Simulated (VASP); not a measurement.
VO2, 3 atoms in the cell. Symmetry: C2/m, No. 12, monoclinic system. The conventional cell has a = 5.024 Å, b = 3.067 Å, c = 5.048 Å, α = 90.00°, β = 107.92°, γ = 90.00°. V (site symmetry 2/m) has 6 O at 1.89 to 2.02 Å as nearest neighbours. O (site symmetry m) is surrounded by 3 V at 1.89 to 2.02 Å. The cell comes from a database or a generator and needn't be the stable form of this composition.

```yaml
Program: VASP 6.6.1
Task: electron localisation function
Functional: r2SCAN
Potentials_or_basis: VASP PAW PBE potentials, release 64 (V_sv, O_s)
Cutoff: 350 eV
k_mesh: 10 × 10 × 6
Occupations: fermi-dirac, width 0.2 eV
Spin: collinear spin, ferromagnetic start
Starting_moments: "[2.0, 0.0, 0.0] μB"
Hubbard_terms: V d U = 7 eV, J = 1.0 eV
LDAUTYPE: 2
Hund's_J: 1
Further_INCAR_settings: ALGO = VeryFast; EDIFF = 1e-06
```

Potentials or basis: VASP PAW PBE potentials, release 64 (V_sv, O_s).

Command:

```bash
$ cat potpaw_PBE.64/V_sv/POTCAR potpaw_PBE.64/O_s/POTCAR > POTCAR
$ mpirun -np 1 vasp_std > vasp.out
```

Hardware: 1 thread of Intel(R) Xeon(R) Platinum 8259CL CPU @ 2.50GHz (Skylake/Cascade Lake) (shared host).

Task: How long does it take, and how much memory?

Result: Wall time 25 min on 1 thread of Intel(R) Xeon(R) Platinum 8259CL CPU @ 2.50GHz (Skylake/Cascade Lake) (shared host), peak memory 0.22 GiB. Counts: scf iterations 33, k points 172.
